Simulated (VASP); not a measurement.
Set up this calculation in VASP 6.6.1, as the native input.

- Task: single point
- Functional: PBE
- Potentials or basis: VASP PAW PBE potentials, release 64 (Pt, Mn_pv)
- Cutoff: 520 eV
- k mesh: 6 × 6 × 4
- Occupations: gaussian, width 0.1 eV
- Spin: collinear spin, typed start
- Starting moments: [0.0, 4.5] μB
- Dipole correction: no
- Further INCAR settings: ALGO = Fast; EDIFF = 1e-06; NBANDS = 22

The structure of MnPt lies in POSCAR:

```
MnPt
1.0
    2.8300000000      0.0000000000      0.0000000000
    0.0000000000      2.8300000000      0.0000000000
    0.0000000000      0.0000000000      3.6600000000
Pt Mn
1 1
Direct
    0.5000000000      0.5000000000      0.5000000000
    0.0000000000      0.0000000000      0.0000000000
```

These files were run (other wordings do the same):

INCAR

```
SYSTEM = MnPt
PREC = Accurate
ENCUT = 520
EDIFF = 1E-6
ISMEAR = 0
SIGMA = 0.1
LREAL = .False.
LASPH = .True.
NELM = 150
ALGO = Fast
ISIF = 2
LWAVE = .False.
LCHARG = .True.
ISPIN = 2
MAGMOM = 0 4.5
LORBIT = 11
LMAXMIX = 4
GGA = PE
LELF = .True.
LVHAR = .True.
NBANDS = 22
```

KPOINTS

```
regular mesh
0
Gamma
  6 6 4
  0 0 0
```

Potentials or basis: VASP PAW PBE potentials, release 64 (Pt, Mn_pv).

Run with:

```sh
$ cat potpaw_PBE.64/Pt/POTCAR potpaw_PBE.64/Mn_pv/POTCAR > POTCAR
$ mpirun -np 1 vasp_std > vasp.out
```

Results of the run:

```yaml
Pressure: 4.1 GPa
Band_gap_on_the_k_mesh: none (metal or under the smearing width)
Net_moment: 4.27 μB per cell
Site_moments: Pt +0.38; Mn +3.75 μB
Valence_electrons_inside_the_program's_atomic_spheres: Pt 9.37; Mn 11.53
```

Caveat: the k mesh is coarse (spacing up to 0.43 Å⁻¹), so the values aren't converged.

Run time: 27 s on 1 thread of Intel(R) Xeon(R) Platinum 8488C (Sapphire Rapids), with other jobs on the host, peak memory 0.17 GiB.
